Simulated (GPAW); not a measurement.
Crystal: B2W.

```
CELL_PARAMETERS angstrom
3.02000 0.00000 0.00000
-1.51000 2.61540 0.00000
0.00000 0.00000 3.05000
ATOMIC_POSITIONS crystal
W 0.00000 0.00000 0.00000
B 0.66667 0.33333 0.50000
B 0.33333 0.66667 0.50000
```

| Quantity | Value |
| --- | --- |
| Program | GPAW 26.7.0 |
| Task | relaxation of cell and atoms |
| Functional | PBEsol |
| Dispersion | D3 |
| Potentials or basis | PAW data sets generated in the run's folder for this functional |
| Cutoff | 800 eV |
| Basis | pw |
| k mesh | 7 × 7 × 6 |
| Occupations | fermi-dirac, width 0.05 eV |
| Spin | no spin polarisation |

At the start: pressure 23.7 GPa; volume 8.03 Å³/atom.

Where does the relaxation end?

Over 8 steps the energy falls by 49.0 meV/atom and the volume is 8.53 Å³/atom (+6.2 %); space group P6/mmm (No. 191, to 0.05 Å).

The path:
| step | energy change (eV) | largest force (eV/Å) | pressure (GPa) | volume (Å³) |
| --- | --- | --- | --- | --- |
| 1 | 0.0000 | 0.0000 | 23.67 | 24.09 |
| 2 | -0.0587 | 0.0000 | 16.21 | 24.50 |
| 3 | -0.1277 | 0.0000 | -0.50 | 25.57 |
| 4 | -0.1310 | 0.0000 | -1.71 | 25.66 |
| 5 | -0.1393 | 0.0000 | -3.12 | 25.78 |
| 6 | -0.1449 | 0.0000 | -2.39 | 25.74 |
| 7 | -0.1468 | 0.0000 | -0.74 | 25.63 |
| 8 | -0.1469 | 0.0000 | -0.09 | 25.59 |

Final structure:
```yaml
crystal:
  lattice:
    - [3.01943, 0.00000, 0.00000]
    - [-1.50972, 2.61490, 0.00000]
    - [0.00000, 0.00000, 3.24096]
  atoms:
    - { symbol: W, position: [0.00000, 0.00000, 0.00000] }
    - { symbol: B, position: [0.66667, 0.33333, 0.50000] }
    - { symbol: B, position: [0.33333, 0.66667, 0.50000] }
```

Caveat: the real-space grid changes only in steps as the cell moves; pairwise dispersion overbinds metals, which lowers pressure and volume.

Cost: the PBEsol+D3 cell relaxation behind this (3 atoms in its input) took 61 s on one thread of Intel Xeon 6975P-C (Granite Rapids). The host was shared, so the time is rough.
